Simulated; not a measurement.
Input and command of a plane-wave DFT calculation:

```yaml
crystal:
  lattice:
    - [0.0, 2.2735995991, 2.2735995991]
    - [2.2735995991, 0.0, 2.2735995991]
    - [2.2735995991, 2.2735995991, 0.0]
  atoms:
    - { symbol: Ru, position: [0.0, 0.0, 0.0] }
    - { symbol: "N", position: [0.75, 0.75, 0.75] }
basis:
  ecutwfc: 420
kpoints:
  mp_grid: { grid: [16, 16, 16] }
hamiltonian:
  xc: pbe
  dispersion: d3bj
scf:
  occupations: { method: gaussian, width: 0.1 }
output:
  forces: true
  stress: true
  eigenvalues: true
  write_density: true
  write_potential: true
  elf: true
  volumetric_format: npy
relax:
  adjacent_minimum: "off"
  f_tol: 0.005
  max_steps: 50
  cell: { stress_tol: 0.05 }
```

```bash
dft run input.yaml --threads 1 --pin off --max-ram 2560MiB --backend cpu --events-out ev --progress --plain --runs-dir out
```

Processor: Arm Neoverse V1, 1 thread, on a host shared with other jobs.

Q: How long does it run, and how much memory does it take?

A: About 23 s on 1 thread of Arm Neoverse V1, on a shared host, peak memory 0.36 GiB. It solves 15 bands at 145 k points (the mesh reduced by the symmetry that the task leaves, which can be less than the crystal's) with about 459 plane waves (on the last cell), in 27 SCF iterations over 4 ionic steps.
